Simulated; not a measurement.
Calculated with an electronic-structure code: BAsO4, single run

Launch command:

```bash
dft run input.yaml --threads 1 --pin off --max-ram 2560MiB --backend cpu --events-out ev --progress --plain --runs-dir out
```

The input file (plane waves):

```yaml
crystal:
  lattice:
    - [0.0, 4.532159, 0.0]
    - [4.532159, 0.0, 0.0]
    - [2.266079, 2.266079, -3.457596]
  atoms:
    - { symbol: O, position: [0.40589, 0.29022, 0.73524] }
    - { symbol: O, position: [0.70978, 0.14113, 0.26476] }
    - { symbol: O, position: [0.85887, 0.97454, 0.73524] }
    - { symbol: O, position: [0.02546, 0.59411, 0.26476] }
    - { symbol: As, position: [0.0, 0.0, 0.0] }
    - { symbol: B, position: [0.75, 0.25, 0.5] }
  symmetry: { tolerance: 0.0003 }
kpoints:
  mp_grid: { grid: [5, 5, 5], shift: [0, 0, 0] }
magnetization:
  spin_polarized: false
scf:
  occupations: { method: fermi_dirac, width: 0.0163 }
  max_iter: 3
hamiltonian:
  pseudopotentials: { kind: paw }
  xc: pbe
basis:
  ecutwfc: 420
output:
  forces: true
  stress: true
  eigenvalues: true
```

Origin of the cell: a database entry, scaled a little.

Output (shortened):

```
SCF iter   1: F=—  HF=-7281.901022 eV  Δρ=1.39e-3  dr2=3.18e-4
SCF iter   2: F=—  HF=-7281.902302 eV  Δρ=6.89e-4  dr2=7.41e-5
SCF iter   3: F=—  HF=-7281.902778 eV  Δρ=1.83e-4  dr2=1.69e-5
Error: did not converge after 3 iterations: dr2 = 1.69e-5 (threshold 1.00e-7), under the density mixer `msr1`, which `scf.mixing.algorithm: auto` chose by the deck's other keys (type `scf.mixing.algorithm: msr1` to keep it); […]
```

Q: What went wrong?

A: It holds too few SCF iterations: `scf.max_iter` typed as 3. The run did not converge.

The run took 4.3 s of wall time on 1 CPU thread(s) of a shared host, from the program's own first density.
